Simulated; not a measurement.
## SrAl2H2: what symmetry allows forces and stress to be

```xyz
5
Lattice="4.6027 0.0000 0.0000 -2.3013 3.9860 0.0000 0.0000 0.0000 5.0854" Properties=species:S:1:pos:R:3 pbc="T T T"
Sr    0.0000    0.0000    0.0824
Al    0.0000    2.6574    2.2433
Al    2.3013    1.3287    2.7946
H     0.0000    2.6574    0.5206
H     2.3013    1.3287    4.5299
```

Level of theory: DFT PBE, scalar-relativistic, plane waves, PAW.

Settings: cutoff 420 eV, Γ-centred mesh 9×9×6 on the computed 5-atom cell, Gaussian smearing of 0.10 eV; no spin polarisation.

This distorted cell has space group P3m1, with 6 operations.

Without a calculation: in which directions can each atom feel a force?

A force must be left unchanged by every operation that keeps its atom in place, so it lies in the space that those operations leave fixed. Atoms that the group maps onto each other feel forces of one size.
```csv
atom,site symmetry,operations at the site,equivalent to atom,allowed force (Cartesian)
Sr1,3m.,6,1,"along (0.00, 0.00, 1.00)"
Al2,3m.,6,2,"along (0.00, 0.00, 1.00)"
Al3,3m.,6,3,"along (0.00, 0.00, 1.00)"
H4,3m.,6,4,"along (0.00, 0.00, 1.00)"
H5,3m.,6,5,"along (0.00, 0.00, 1.00)"
```

That leaves 5 independent force components of 15, tied by 1 condition that the forces sum to zero, so 4 remain. A relaxation in this cell that keeps the symmetry moves the atoms in these directions alone.

And the stress tensor?

It must be invariant under the point group, which leaves 2 independent components: yz, xz, xy vanish; xx = yy.

Do the computed values obey this?

Yes. Forces (eV/Å):
```
Sr1  0.000  0.000 -0.111
Al2  0.000  0.000  0.518
Al3  0.000  0.000 -0.323
H4   0.000  0.000  0.073
H5   0.000  0.000 -0.157
```

Stress (GPa, compression positive, xx yy zz yz xz xy): -2.78 -2.78 -4.43 0.00 0.00 0.00. The program imposes the same operations on density, forces and stress, so this confirms the analysis and is no independent test of the calculation.

Cost: the PBE single point behind this (5 atoms in its input) took 10 s of wall time on one thread (processor not recorded). Launch command: `dft run input.yaml --threads 1 --pin off --max-ram 1331MiB --backend cpu --events-out ev --progress --plain --runs-dir out`. The program was a development build.
